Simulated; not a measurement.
Crystal: Mn3Si.

```xyz
4
Lattice="0.0000 2.8610 2.8610 2.8610 0.0000 2.8610 2.8610 2.8610 0.0000" Properties=species:S:1:pos:R:3 pbc="T T T"
Mn    4.2915    4.2915    4.2915
Mn    1.4305    1.4305    1.4305
Mn    2.8610    2.8610    2.8610
Si    0.0000    0.0000    0.0000
```

Base run:

* Program: an electronic-structure code
* Functional: r2SCAN
* Potentials or basis: all-electron LAPW, scalar-relativistic
* Cutoff: 282 eV (chosen from the basis error)
* Basis error allowed: 0.002 eV/atom
* k mesh: 6 × 6 × 6
* Occupations: fermi-dirac, width 0.05 eV
* Spin: no spin polarisation

Its results: band gap on the k mesh none (metal or under the smearing width); pressure -24.4 GPa.

Problem. After a change of settings the same cell gave: band gap on the k mesh none (metal or under the smearing width); pressure -9.9 GPa; net moment 3.34 μB per cell; site moments Mn +2.32, -0.74, +1.81; Si -0.03 μB. Which change was it?
A. spin from no spin polarisation to collinear spin, random start
B. spin from no spin polarisation to collinear spin, ferromagnetic start
C. spin from no spin polarisation to collinear spin, ferrimagnetic start

Solution. C.

Caveats: the k mesh is thin for a metal, which can move the energy by tens of meV per atom.

Time and hardware: 4 timed runs behind this (r2SCAN single point; inputs of 4 atoms) took 5.4 s to 3.8 min of wall time each, on 4 threads of Arm Neoverse V2. Launch command: `dft run input.yaml --threads 4 --pin off --max-ram 12288MiB --backend cpu --events-out ev --progress --plain --runs-dir out`. The hosts were shared, and the program was a development build.
